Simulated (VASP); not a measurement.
# K2PtC2: single point with LDA

Crystal: K2PtC2.

```
K Pt C
1.0
     5.13834    0.00000    0.00000
    -2.56917    4.44993    0.00000
     0.00000    0.00000    5.28545
K Pt C
2 1 2
Direct
  0.33333 0.66667 0.77824
  0.66667 0.33333 0.22176
  0.00000 0.00000 0.50000
  0.00000 0.00000 0.87789
  0.00000 0.00000 0.12211
```

The cell comes from a database or a generator and needn't be the stable form of this composition.

The cell isn't the ideal one: strain +0.0175 x Voigt [0, 0, 1, 0, 0, 0], atoms carried along.

```json
{
  "Program": "VASP 6.6.1",
  "Task": "single point",
  "Functional": "LDA",
  "Potentials or basis": "VASP PAW LDA potentials, release 64 (K_sv, Pt, C)",
  "Cutoff": "520 eV",
  "k mesh": "6 × 6 × 6",
  "Occupations": "gaussian, width 0.05 eV",
  "Spin": "no spin polarisation"
}
```

The pressure is -4.5 GPa and the largest force is 0.773 eV/Å. The band gap on the k mesh is 0.93 eV, indirect (least direct gap 0.97 eV).

Forces on the atoms (eV/Å):
```
K    0.000  0.000 -0.091
K    0.000  0.000  0.091
Pt   0.000  0.000  0.000
C    0.000  0.000  0.773
C    0.000  0.000 -0.773
```

Stress tensor (GPa, compression positive):
```
-2.07  0.00  0.00
 0.00 -2.07  0.00
 0.00  0.00 -9.45
```

Levels at points of the mesh, in eV from the valence-band top:
```
           k point  band 16  band 17  band 18  band 19  band 20  band 21
(0.00, 0.00, 0.00)    -2.29    -1.32    -1.32     3.56     4.13     5.19
(0.50, 0.00, 0.00)    -1.60    -1.27    -1.21     2.14     3.51     4.23
(0.00, 0.00, 0.50)    -1.33     0.00     0.00     2.12     2.12     3.22
(0.50, 0.00, 0.50)    -1.21    -0.07    -0.04     0.93     2.31     4.34
```

It took 77 s on 1 thread of AMD EPYC 7R43 64-Core Processor (Zen 3) (shared host), peak memory 0.23 GiB.

Caveat: spin-orbit coupling is left out, which moves the levels of the heavy elements. A k mesh can miss the band edges.
